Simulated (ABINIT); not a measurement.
Here is an ABINIT 10.8.3 (patched build) calculation.

Contents of run.abi:

```
# Pseudopotentials
pp_dirpath "./"
pseudos "Ni.GGA_PBE-JTH.xml, Ti.GGA_PBE-JTH.xml"

# Structure
acell 2.98806613 2.98806613 2.98806613 Angstrom
rprim
     1.0000000000     0.0000000000     0.0000000000
     0.0000000000     1.0000000000     0.0000000000
     0.0000000000     0.0000000000     1.0000000000
ntypat 2
znucl 28 22
natom 2
typat 1 2
xred
     0.0000000000     0.0000000000     0.0000000000
     0.5000000000     0.5000000000     0.5000000000

# Plane-wave basis
ecut 1115.666836 eV
pawecutdg 63.0

# k points
kptopt 1
ngkpt 7 7 7
nshiftk 1
shiftk 0.0 0.0 0.0

# Exchange and correlation
ixc 11

# Bands and occupations
nband 20
occopt 3
tsmear 0.05 eV

# Spin
nsppol 2
spinat
     0.0000000000     0.0000000000     1.0000000000
     0.0000000000     0.0000000000     1.0000000000

# SCF cycle
nstep 100
tolvrs 1.0e-9

# Output
iomode 3
prtwf 0
prtden 0
prteig 0
prtebands 0
enunit 1
```

Potentials or basis: JTH PAW PBE v2.0.

The run is started by

```console
$ abinit run.abi > log 2>&1
```

(1) Predict the pressure.

(2) What does it give for the net moment?

Answers

(1) 3.9 GPa.

(2) 0.00 μB per cell.

Caveat: small starting moments can end in a higher magnetic state in this program.

Cost: the PBE single point behind this (2 atoms in its input) took 2.2 min of wall time on one thread of Intel Xeon Platinum 8488C (Sapphire Rapids). The host was shared, so the time is rough.
